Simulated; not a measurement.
# MgTe (Fm-3m): further runs

One crystal, MgTe, is run at these levels: r2SCAN0, r2SCANh; tasks: band structure.

Program: an electronic-structure code. These are calculated values, not measurements. Logs are shortened: lines on timing, memory, paths and dates and some standing lists are left out, and cuts for length are marked.

## (1) The structure

The structure is cubic, space group Fm-3m (No. 225). Conventional cell: a = 5.945 Å, b = 5.945 Å, c = 5.945 Å, α = 90.00°, β = 90.00°, γ = 90.00°. Te (site symmetry m-3m) has 6 Mg at 2.97 Å as nearest neighbours. Mg (site symmetry m-3m) is surrounded by 6 Te at 2.97 Å.

The cell comes from a database or a generator and needn't be the stable form of this composition.

## (2) Band structure, r2SCAN0

File input.yaml:

```yaml
crystal:
  lattice:
    - [0.0, 2.97239522, 2.97239522]
    - [2.97239522, 0.0, 2.97239522]
    - [2.97239522, 2.97239522, 0.0]
  atoms:
    - { symbol: Te, position: [0.5, 0.5, 0.5] }
    - { symbol: Mg, position: [0.0, 0.0, 0.0] }
hamiltonian:
  xc: r2scan0
  pseudopotentials: { kind: paw }
kpoints:
  mp_grid: { grid: [4, 4, 4] }
  band_path:
    path:
      - [[0.0, 0.0, 0.0], [0.5, 0.0, 0.5], [0.5, 0.25, 0.75], [0.375, 0.375, 0.75], [0.0, 0.0, 0.0], [0.5, 0.5, 0.5], [0.625, 0.25, 0.625], [0.5, 0.25, 0.75], [0.5, 0.5, 0.5], [0.375, 0.375, 0.75]]
      - [[0.625, 0.25, 0.625], [0.5, 0.0, 0.5]]
    npoints: 4
scf:
  occupations: { method: fermi_dirac, width: 0.05 }
  n_extra_bands: 6
output:
  forces: true
  stress: true
  eigenvalues: true
  fatbands: false
```

Potentials or basis: built-in PAW.

Started as:

```sh
> dft run input.yaml --threads 2 --pin off --max-ram 5632MiB --backend cpu --events-out ev --progress --plain --runs-dir out
```

Standard output:

```text
Warning: output.stress: scf.convergence.dr2_threshold = 1e-7 eV (the SCF's general default) is looser than the 2e-10 eV advised for a printed stress (1e-10 eV for each atom of the cell: 2). What an SCF threshold leaves in a stress goes as its square root, and in the free energy as the threshold itself, and one threshold admits the most on a small cell: of the crystals measured, under no hybrid functional and no lock of the moments, on runs that ended without the residual-converged pass, on stresses that held no estimate of that error, the worst erred by over 100 MPa in a component at 1e-7 eV an atom and by under 5 at 1e-10. Set scf.convergence.dr2_threshold to 2e-10 eV or tighter. The threshold is an SCF's pass mark: one that does not reach it within its budget of iterations ends unconverged, or closes short of it on a stop that the run arms, and scf.convergence.dr2_threshold's page says what that costs each kind of run
Warning: output.stress: scf.exx.energy_threshold = 1e-6 eV is looser than the 2e-8 eV advised for a stress under a hybrid functional (1e-8 eV for each atom of the cell: 2). Every SCF of the exchange loop can meet its threshold on dr2 while the loop round them stops early: no threshold on dr2 bounds what that leaves in the stress. Set scf.exx.energy_threshold to 2e-8 eV or tighter. The threshold is the loop's pass mark: a loop that does not reach it within its budget of cycles ends unconverged, and scf.exx.energy_threshold's page has the law
Warning: RAYON_NUM_THREADS=2 ignored (pool sized by the plan → 2); use --threads N
scf.n_extra_bands = 6 over 13 filled bands (N_el = 26.0): the run solves 19 bands
Engine: dft, aarch64-unknown-linux-gnu
Pseudopotentials: kind: paw
Pseudopotential: Te, paw, valence charge 16, recommended cutoff 500 eV (meta_gga), Te.paw
Pseudopotential: Mg, paw, valence charge 10, recommended cutoff 500 eV (meta_gga), Mg.paw
Functional definition: r2SCAN0
  parameter a = 0.25
  parameter k0 = 0.174
  parameter k1 = 0.065
  parameter a1 = 4.9479
  exchange = (1 - a)*r2scan_x(k0 = k0, k1 = k1, a1 = a1) + a*exact_x
  correlation = r2scan_c
Crystal: 2 atoms, lattice volume = 52.523 Å³
Basis set: ecut = 500 eV, 1363 PW (Γ), exchange–correlation on 128×128×128 points (64 copies of the dense FFT grid, shifted against one another)
Bands: 19, of which v1, the nominal top of the filled ones, is band 13 counted from 1 (12 counted from 0)
Symmetry: 48 space group operations
Space group: Fm-3m (ITA 225), of the structure as read, at distance tolerance 3.7e-5 Å
k-points: 8 of 64
Non-local potential: Te, projectors of the file, l = 0: 2, l = 1: 2, l = 2: 2, l = 3: 2
Non-local potential: Mg, projectors of the file, l = 0: 3, l = 1: 2, l = 2: 1
PAW form: soft (Blöchl's): semilocal exchange-correlation on the pseudo side does not see the compensation charge
PAW frozen core: Te, regenerated for the run's functional, and the local potential with it (the file was generated under x = pbe(κ = 0.804, μ = 0.2195149727645171), c = pbe(β = 0.06672455060314922))
PAW frozen core: Mg, regenerated for the run's functional, and the local potential with it (the file was generated under x = pbe(κ = 0.804, μ = 0.2195149727645171), c = pbe(β = 0.06672455060314922))
PAW one-centre angular grid: Te, 590 points (default); XC on 160 Gauss nodes
PAW one-centre angular grid: Mg, 302 points (default); XC on 224 Gauss nodes
Initial density: superposition of atomic densities (neutral atoms: chi_scale 0, normalization atom), corrected by the library's trained network
Initial wavefunctions: pseudopotential atomic-orbital guess
Functional: x = r2scan, c = r2scan; τ floored in thin density (d = 2e-4 eV/Å³), warm-up for x = 0.75 r2scan + 0.25 exact, c = r2scan; τ floored in thin density (d = 2e-4 eV/Å³)
SCF iter   1: F=—  HF=-8923.088476 eV  |F-HF|=—  |Δ(HF+E_count)|=         —  Δρ=5.60e-3  dr2=1.06e-2  dr2_τ=1.88e-3  ethr=1.77e-3  ⟨swp⟩=11.8  Hψ=797  notcnv=0
preconditioner: auto → none  [insulator: Δε(μ)=0.919 eV  Ē_g=11.752 eV  σ=0.050 eV  W_gap=1.00  n_scr=14 (ndim 8)  ℏωp=14.5 eV  f_vac=0.000  D(μ)=0.00/eV (n_scr^D=0)]
SCF iter   2: F=—  HF=-8923.128068 eV  |F-HF|=—  |Δ(HF+E_count)|=   3.96e-2  Δρ=2.44e-3  dr2=3.23e-3  dr2_τ=4.36e-5  ethr=4.06e-5  ⟨swp⟩=3.5  Hψ=409  notcnv=0
iter 3 solved again at ethr=1.23e-6 eV; its pass at ethr=1.24e-5 eV (dr2=3.20e-4 eV) is discarded
SCF iter   3: F=—  HF=-8923.128810 eV  |F-HF|=—  |Δ(HF+E_count)|=   7.41e-4  Δρ=6.13e-4  dr2=3.30e-4  dr2_τ=3.69e-6  ethr=1.23e-6  ⟨swp⟩=2.1  Hψ=590  notcnv=0
SCF iter   4: F=-8923.128697 eV  HF=-8923.128693 eV  |F-HF|=3.74e-6  |Δ(HF+E_count)|=   1.17e-4  Δρ=1.82e-4  dr2=9.79e-6  dr2_τ=5.06e-7  ethr=1.23e-6  ⟨swp⟩=3.0  Hψ=283  notcnv=0
SCF 1 stopped early in 4 iterations: F = -8923.128697 eV  dr2 = 9.79e-6
Initial density: handed on by an earlier stage of this run
Initial wavefunctions: those handed on with the density
Functional: x = 0.75 r2scan + 0.25 exact, c = r2scan; τ floored in thin density (d = 2e-4 eV/Å³)
Frozen-core exchange: fock
SCF iter   1: F=—  HF=-8923.059914 eV  |F-HF|=—  |Δ(HF+E_count)|=         —  Δρ=1.53e-3  dr2=9.39e-4  dr2_τ=2.27e-5  ethr=3.76e-7  ⟨swp⟩=7.6  Hψ=737  notcnv=0
preconditioner: auto → none  [insulator: Δε(μ)=2.109 eV  Ē_g=13.520 eV  σ=0.050 eV  W_gap=1.00  n_scr=14 (ndim 8)  ℏωp=14.5 eV  f_vac=0.000  D(μ)=0.00/eV (n_scr^D=0)]
SCF iter   2: F=—  HF=-8923.059632 eV  |F-HF|=—  |Δ(HF+E_count)|=   2.82e-4  Δρ=4.94e-4  dr2=2.27e-4  dr2_τ=3.21e-6  ethr=3.76e-7  ⟨swp⟩=4.0  Hψ=384  notcnv=0
SCF iter   3: F=—  HF=-8923.060778 eV  |F-HF|=—  |Δ(HF+E_count)|=   1.15e-3  Δρ=2.58e-4  dr2=3.16e-5  dr2_τ=1.68e-7  ethr=3.76e-7  ⟨swp⟩=4.0  Hψ=375  notcnv=0
SCF iter   4: F=—  HF=-8923.060772 eV  |F-HF|=—  |Δ(HF+E_count)|=   5.80e-6  Δρ=4.97e-5  dr2=4.72e-6  dr2_τ=1.35e-8  ethr=1.11e-7  ⟨swp⟩=2.0  Hψ=266  notcnv=0
SCF iter   5: F=-8923.060788 eV  HF=-8923.060789 eV  |F-HF|=5.94e-7  |Δ(HF+E_count)|=   1.68e-5  Δρ=3.12e-5  dr2=1.24e-6  dr2_τ=2.29e-9  ethr=6.31e-9  ⟨swp⟩=4.2  Hψ=380  notcnv=0
SCF 2 stopped early in 5 iterations: F = -8923.060788 eV  dr2 = 1.24e-6
hybrid outer 1: dexx = +1.377e-3 eV, tail = 3.47e-5 eV
Frozen-core exchange: fock
SCF iter   1: F=—  HF=-8923.060833 eV  |F-HF|=—  |Δ(HF+E_count)|=         —  Δρ=4.24e-5  dr2=1.13e-6  dr2_τ=1.26e-8  ethr=6.67e-7  ⟨swp⟩=3.4  Hψ=318  notcnv=0
preconditioner: auto → none  [insulator: Δε(μ)=2.121 eV  Ē_g=13.516 eV  σ=0.050 eV  W_gap=1.00  n_scr=14 (ndim 8)  ℏωp=14.5 eV  f_vac=0.000  D(μ)=0.00/eV (n_scr^D=0)]
SCF iter   2: F=—  HF=-8923.060832 eV  |F-HF|=—  |Δ(HF+E_count)|=   4.01e-7  Δρ=1.56e-5  dr2=2.32e-7  dr2_τ=1.97e-9  ethr=4.15e-9  ⟨swp⟩=4.0  Hψ=337  notcnv=0
SCF iter   3: F=—  HF=-8923.060832 eV  |F-HF|=—  |Δ(HF+E_count)|=   3.65e-8  Δρ=6.68e-6  dr2=6.24e-8  dr2_τ=2.25e-10  ethr=7.14e-10  ⟨swp⟩=3.6  Hψ=342  notcnv=0
SCF iter   4: F=-8923.060832 eV  HF=-8923.060832 eV  |F-HF|=8.10e-9  |Δ(HF+E_count)|=   7.55e-8  Δρ=3.09e-6  dr2=7.05e-9  dr2_τ=4.90e-11  ethr=1.70e-10  ⟨swp⟩=3.6  Hψ=352  notcnv=0
SCF 3 converged in 4 iterations: F = -8923.060832 eV  dr2 = 7.05e-9
  Residual-converged pass: ⟨swp⟩=3.1  Hψ=311  notcnv=0  max |occ|·‖R‖ = 2.4e-6 eV (tolerance 2.4e-6 eV)  dr2=7.02e-9  dr2_τ=4.89e-11  dr2_onsite=4.91e-9  max |Δocc| = 4.4e-17
hybrid outer 2: dexx = +1.222e-7 eV, tail = 2.86e-8 eV, Δε = 4.65e-3 eV (about 3.61e-4 eV left of the loop's levels)
NSCF: frozen V_eff on 42 k-points
hybrid SCF converged: 2 outer / 9 inner (+4 warm-up), last move |dexx| = 1.22e-7 eV, tail = 2.86e-8 eV
Stability not checked: this state was not tested for a lower state beside it, because the functional holds exact exchange (a hybrid, or Hartree-Fock), whose exchange loop this test does not read (fock_operator; see scf.lower_state_search)
Free energy (F): -8923.060832 eV
Frozen-core exchange: fock
Harris-Foulkes:  -8923.060833 eV  (|F-HF|=8.10e-9)
Internal energy: -8923.060832 eV  (E = F + TS)
E sigma→0 (E₀):  -8923.060832 eV
Fermi energy:    7.850992 eV
--- Per-component energies (eV) ---
  E_band       = -696.976531
  E_kinetic    = 257.470214
  E_local      = -2789.273244  (includes V_loc(G=0)·N_el)
  E_nonlocal   = -216.012250
  E_hartree    = 1351.237810
  E_xc         = -111.553412
  E_vxc        = -116.301294  (∫ρ·V_xc dr)
  E_exx        = -107.579860  (= α·E_x^exact, valence–valence)
  E_paw        = -4908.229381  (= ΣΔE_a)
  E_vpaw       = -326.131443  (= ΣTr[D̂ρ^β])
  E_aug_tail   = -0.000037  (compensation charges beyond the density's cutoff)
  E_vtau       = 5.951211  (kinetic-family band-sum trace: ∫τ·v_τ [+ j·A + Jᵃ·Aᵃ] dr)
  E_ewald      = -2399.127781
  E_core_change = 0.007109  (= ΣΔE_core)
  E_smearing   = -0.000000  (= −TS)
  E_closure    = -0.000001  (closes the sum)
  Σ components = -8923.060832   (vs F -8923.060832, Δ=0.00e0)
--- Forces (eV/Å), atoms counted from 1 ---
  atom   1  Te     0.00000000    -0.00000000     0.00000000
  atom   2  Mg    -0.00000000     0.00000000    -0.00000000
  max |Σ_I F_I| component: 5.22e-31 eV/Å
--- Stress (GPa, compression-positive) ---
       -0.144853       0.000000       0.000000
        0.000000      -0.144853       0.000000
       -0.000000      -0.000000      -0.144853
  P = ⅓ Tr σ = -0.1449 GPa (-1.449 kbar)
--- Band table (eV; the first three rows and the last of 8) ---
  k-point 0: bands = ["-76.7038", "-40.4848", "-40.4848", "-40.4848", "-31.7381", "-31.7381", "-31.7223", "-31.7223", "-31.7223", "-6.0430", "6.7909", "6.7909", "6.7909", "11.0791", "14.6658", "14.6658", "14.6658", "17.1021", "17.1021"]
  k-point 1: bands = ["-76.7037", "-40.4855", "-40.4849", "-40.4849", "-31.7377", "-31.7377", "-31.7218", "-31.7215", "-31.7215", "-5.4846", "3.6063", "6.4730", "6.4730", "12.1647", "14.0899", "14.0899", "15.5266", "16.4992", "16.5829"]
  k-point 2: bands = ["-76.7037", "-40.4862", "-40.4851", "-40.4851", "-31.7374", "-31.7374", "-31.7212", "-31.7206", "-31.7206", "-4.7140", "1.3960", "6.2055", "6.2055", "11.8043", "13.0795", "13.0795", "15.1994", "19.5989", "20.3271"]
  k-point 7: bands = ["-76.7036", "-40.4858", "-40.4858", "-40.4854", "-31.7383", "-31.7368", "-31.7211", "-31.7211", "-31.7190", "-4.2647", "3.1861", "3.1861", "3.8939", "11.8514", "14.1175", "15.1587", "15.1587", "20.3167", "20.3167"]
```

It took 83 s on 2 threads of Arm Neoverse V2, shared host; peak memory 0.84 GiB.

Results:

| Property | Result |
| --- | --- |
| Free energy | -8923.0608 eV |
| Pressure | -0.1 GPa |
| Band gap on the k mesh | 2.12 eV, indirect (least direct gap 4.15 eV) |
| Band gap along the path | 2.12 eV, indirect (least direct gap 4.15 eV) |

Levels at the corners of the path, in eV from the valence-band top:
```tsv
point	band 11	band 12	band 13	band 14	band 15	band 16
Γ	0.00	0.00	0.00	4.29	7.87	7.87
X	-4.60	-2.04	-2.04	2.12	4.74	12.60
W	-3.61	-3.61	-2.90	5.06	7.32	8.36
K	-4.09	-3.70	-1.62	3.45	7.09	9.28
Γ	0.00	0.00	0.00	4.29	7.87	7.87
L	-5.40	-0.59	-0.59	5.01	6.29	6.29
U	-4.09	-3.70	-1.62	3.45	7.09	9.28
W	-3.61	-3.61	-2.90	5.06	7.32	8.36
L	-5.40	-0.59	-0.59	5.01	6.29	6.29
K	-4.09	-3.70	-1.62	3.45	7.09	9.28
U	-4.09	-3.70	-1.62	3.45	7.09	9.28
X	-4.60	-2.04	-2.04	2.12	4.74	12.60
```

Caveat: the k mesh is coarse (spacing up to 0.46 Å⁻¹), so the values aren't converged, least of all with exact exchange; spin-orbit coupling is left out, which moves the levels of the heavy elements; the PAW data sets come from PBE, with cores solved anew for the run's functional, which leaves a small shift of forces and pressure; the thresholds are loose for stress.

## (3) Band structure, r2SCANh

input.yaml: that of step 2 with these lines changed.

```diff
@@ -9,3 +9,3 @@
 hamiltonian:
-  xc: r2scan0
+  xc: r2scanh
   pseudopotentials: { kind: paw }
@@ -26 +26,5 @@
   fatbands: false
+  write_density: true
+  write_potential: true
+  elf: true
+  volumetric_format: npy
```

Potentials or basis: built-in PAW.

Started as:

```sh
> dft run input.yaml --threads 2 --pin off --max-ram 5632MiB --backend cpu --events-out ev --progress --plain --runs-dir out
```

It took 85 s on 2 threads of Arm Neoverse V2, shared host; peak memory 0.84 GiB.

It converged, with:

```
Free energy             : -8923.0975 eV
Pressure                : 0.3 GPa
Band gap on the k mesh  : 1.43 eV, indirect (least direct gap 3.36 eV)
Band gap along the path : 1.43 eV, indirect (least direct gap 3.36 eV)
```

Levels at the corners of the path, in eV from the valence-band top:
```tsv
point	band 10	band 11	band 12	band 13	band 14	band 15	band 16	band 17
Γ	-12.21	0.00	0.00	0.00	3.56	7.06	7.06	7.06
X	-10.58	-4.35	-1.93	-1.93	1.43	4.03	11.65	11.65
W	-10.54	-3.42	-3.42	-2.78	4.27	6.47	7.55	7.55
K	-10.58	-3.87	-3.52	-1.54	2.73	6.29	8.35	9.98
Γ	-12.21	0.00	0.00	0.00	3.56	7.06	7.06	7.06
L	-10.96	-5.10	-0.56	-0.56	4.29	5.48	5.48	7.52
U	-10.58	-3.87	-3.52	-1.54	2.73	6.29	8.35	9.98
W	-10.54	-3.42	-3.42	-2.78	4.27	6.47	7.55	7.55
L	-10.96	-5.10	-0.56	-0.56	4.29	5.48	5.48	7.52
K	-10.58	-3.87	-3.52	-1.54	2.73	6.29	8.35	9.98
U	-10.58	-3.87	-3.52	-1.54	2.73	6.29	8.35	9.98
X	-10.58	-4.35	-1.93	-1.93	1.43	4.03	11.65	11.65
```

Caveat: the k mesh is coarse (spacing up to 0.46 Å⁻¹), so the values aren't converged, least of all with exact exchange; spin-orbit coupling is left out, which moves the levels of the heavy elements; the PAW data sets come from PBE, with cores solved anew for the run's functional, which leaves a small shift of forces and pressure; the thresholds are loose for stress.
